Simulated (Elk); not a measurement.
CdSe:

```
Cd Se
1.0
     0.00000    3.07027    3.07027
     3.07027    0.00000    3.07027
     3.07027    3.07027    0.00000
Cd Se
1 1
Direct
  0.00000 0.00000 0.00000
  0.25000 0.25000 0.25000
```

Measurements of this composition are mostly on another form, of space group No. 186.

Base run:

| Quantity | Value |
| --- | --- |
| Program | Elk 11.2.3 (patched build) |
| Functional | PBE |
| Potentials or basis | APW+lo converged |
| rgkmax | 10 |
| k mesh | 8 × 8 × 8 |
| Occupations | fermi-dirac, width 0.05 eV |
| Spin | no spin polarisation |

Its results: band gap on the k mesh 0.55 eV, direct.

**Question.** The run is repeated on the same cell with these changes: functional from PBE to PBEsol. What comes out?

**Answer.** Band gap on the k mesh 0.42 eV, direct.

A k mesh can miss the band edges.

Not every run made on this cell is shown here.

Time and hardware: of two timed runs behind this (inputs of 2 atoms), the shorter needed 65 s of wall time and the longer 99 s, on 4 threads of Arm Neoverse V2 or Intel Xeon Platinum 8559C (Emerald Rapids). The hosts were shared with other jobs, which can slow a run.
